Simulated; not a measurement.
GaSb: convergence with smearing width

Input of the first run (smearing width 0.3 eV); the others differ in this setting and in those tied to it:

input.yaml

```yaml
crystal:
  lattice:
    - [0.0, 3.059, 3.059]
    - [3.059, 0.0, 3.059]
    - [3.059, 3.059, 0.0]
  atoms:
    - { symbol: Sb, position: [0.749499, 0.741686, 0.75242] }
    - { symbol: Ga, position: [-0.002869, 0.009986, 0.001218] }
hamiltonian:
  xc: r2scan
  pseudopotentials: { kind: nc, accuracy: stringent }
kpoints:
  mp_grid: { grid: [6, 6, 6] }
scf:
  occupations: { method: gaussian, width: 0.3 }
output:
  forces: true
  stress: true
  eigenvalues: true
```

Potentials or basis: PseudoDojo stringent (PBE files).

Command:

```bash
$ dft run input.yaml --threads 2 --pin off --max-ram 5632MiB --backend cpu --events-out ev --progress --plain --runs-dir out
```

The cell isn't the ideal one: atoms moved at random, drawn with an rms of 0.05 Å.

Hardware: 2 threads of Arm Neoverse V2 (shared host).

Q: The values tried are 0.3 eV, 0.2 eV, 0.15 eV, 0.1 eV, 0.05 eV, 0.025 eV, 0.01 eV, 0.005 eV, loosest first. From which on does the largest force stay within 0.005 eV/Å of the tightest run that finished?

A: From 0.1 eV on.

```tsv
smearing width	energy less the tightest run, at zero smearing (meV/atom)	pressure (GPa)	largest force (eV/Å)	SCF cycles	CPU time (s)	peak memory (GiB)
0.3 eV	0.09	0.42	0.608	9	140	1.4
0.2 eV	-0.01	0.40	0.613	9	140	1.4
0.15 eV	0.00	0.39	0.614	8	130	1.4
0.1 eV	0.02	0.37	0.616	8	140	1.4
0.05 eV	0.01	0.34	0.619	8	140	1.4
0.025 eV	0.00	0.33	0.621	8	140	1.4
0.01 eV	0.00	0.33	0.621	8	150	1.4
0.005 eV	0.00	0.33	0.621	8	140	1.4
```

Against the tightest run, the energy stays within 1 meV/atom from 0.3 eV on; the pressure stays within 0.1 GPa from 0.3 eV on. The tightest run that finished is the yardstick and may itself not be fully converged.

Caveat, for the tightest run too: the meta-GGA runs on potentials made for a GGA; the potentials were made for another functional, which shifts forces and pressure; spin-orbit coupling is left out, which moves the levels of the heavy elements.
